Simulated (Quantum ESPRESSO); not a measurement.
The system is B2Au.

```xyz
3
Lattice="3.1400 0.0000 0.0000 -1.5700 2.7193 0.0000 0.0000 0.0000 3.5200" Properties=species:S:1:pos:R:3 pbc="T T T"
B    -0.0666    1.8412    1.8290
B     1.5034    0.9348    1.8290
Au   -1.4367    2.6626    3.3821
```

| Item | Value |
| --- | --- |
| Program | Quantum ESPRESSO 7.5 |
| Task | relaxation of the atoms |
| Functional | BLYP |
| Dispersion | D2 |
| Potentials or basis | PseudoDojo 0.4.1 SR LDA stringent |
| Cutoff | 1034 eV |
| Density cutoff | 4136 eV |
| k mesh | 4 × 4 × 3 |
| Occupations | gaussian, width 0.2 eV |
| Spin | no spin polarisation |

At the start: volume 10.02 Å³/atom.

**Question.** Where does the relaxation end?

**Answer.** Over 21 steps the energy falls by 340.7 meV/atom; space group Amm2 (No. 38, to 0.05 Å).

The path:
```tsv
step	energy change (eV)	largest force (eV/Å)
1	0.0000	2.0367
2	-0.1195	1.6651
3	-0.2310	1.2882
4	-0.3656	1.1812
5	-0.4517	1.6155
6	-0.5135	1.5295
7	-0.5747	1.4607
8	-0.6601	1.3629
9	-0.7719	1.1739
10	-0.8837	0.9433
11	-0.9299	0.9453
12	-0.9522	0.7275
13	-0.9714	0.6133
14	-0.9917	0.4628
15	-1.0116	0.4397
16	-1.0197	0.2950
17	-1.0214	0.1206
18	-1.0219	0.0562
19	-1.0220	0.0530
20	-1.0221	0.0329
21	-1.0222	0.0088
```

Final structure:
```
B Au
1.0
     3.14000    0.00000    0.00000
    -1.57000    2.71932    0.00000
     0.00000    0.00000    3.52000
B Au
2 1
Direct
  0.20389 0.59506 0.50003
  0.60896 0.40508 0.49996
  0.18715 0.99985 0.00001
```

Caveat: the k mesh is coarse (spacing up to 0.59 Å⁻¹), so the values aren't converged; the potentials were made for another functional, which shifts forces and pressure; pairwise dispersion overbinds metals, which lowers pressure and volume.

Timing: the BLYP+D2 relaxation behind this (3 atoms in its input) took 3.8 min of wall time on one thread of Intel Xeon Platinum 8488C (Sapphire Rapids). Launch command: `OMP_NUM_THREADS=1 pw.x -in pw.in > pw.out`. The host was shared with other jobs.
